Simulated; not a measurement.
Space group R-3m:H (No. 166). a = 4.298 Å, b = 4.298 Å, c = 31.767 Å, α = 90.00°, β = 90.00°, γ = 120.00°
| atom | site | symmetry | x | y | z |
| --- | --- | --- | --- | --- | --- |
| Bi | 6c | 3m | 0.6667 | 0.3333 | 0.9450 |
| Te | 6c | 3m | 0.3333 | 0.6667 | 0.8887 |
| S | 3a | -3m | 0.0000 | 0.0000 | 0.0000 |

Equation of state of this Bi$_{2}$Te$_{2}$S structure (not necessarily the ground state), with shape and atoms relaxed at each volume where symmetry leaves them free. Method: DFT PBE, scalar-relativistic, plane waves, PAW.

Settings: cutoff 420 eV, Γ-centred mesh 9×9×9 on the computed 5-atom cell, Gaussian smearing of 0.02 eV; no spin polarisation.

| V (Å³/atom) | E − E(largest V) (meV/atom) | P (GPa) | gap on mesh (eV) |
| --- | --- | --- | --- |
| 30.826 | 13.27 | 2.08 | 0.16 |
| 31.842 | 3.76 | 1.01 | 0.28 |
| 32.858 | -0.34 | 0.36 | 0.44 |
| 33.875 | -1.33 | 0.01 | 0.60 |
| 34.891 | -0.86 | -0.21 | 0.74 |
| 35.907 | 0.00 | -0.24 | 0.81 |

Fit a third-order Birch–Murnaghan equation to E(V).

V0 = 33.87 Å³/atom, B0 = 8 GPa, B0' = 30.6. B0' is unusual or poorly fixed by this range.

Spin-orbit coupling is left out, which matters for the bands of heavy elements. The cell holds layers, and where no dispersion correction was added their binding is poorly described.

Wall-clock times with 5 atoms in the input, where recorded: PBE cell relaxation, 2 min on 4 threads of Arm Neoverse V1; PBE fixed-volume relaxation (5 runs), 2.2 to 2.5 min each on one thread (processor not recorded). Each time covers all that its run computed. Some hosts were shared, and the program was a development build.
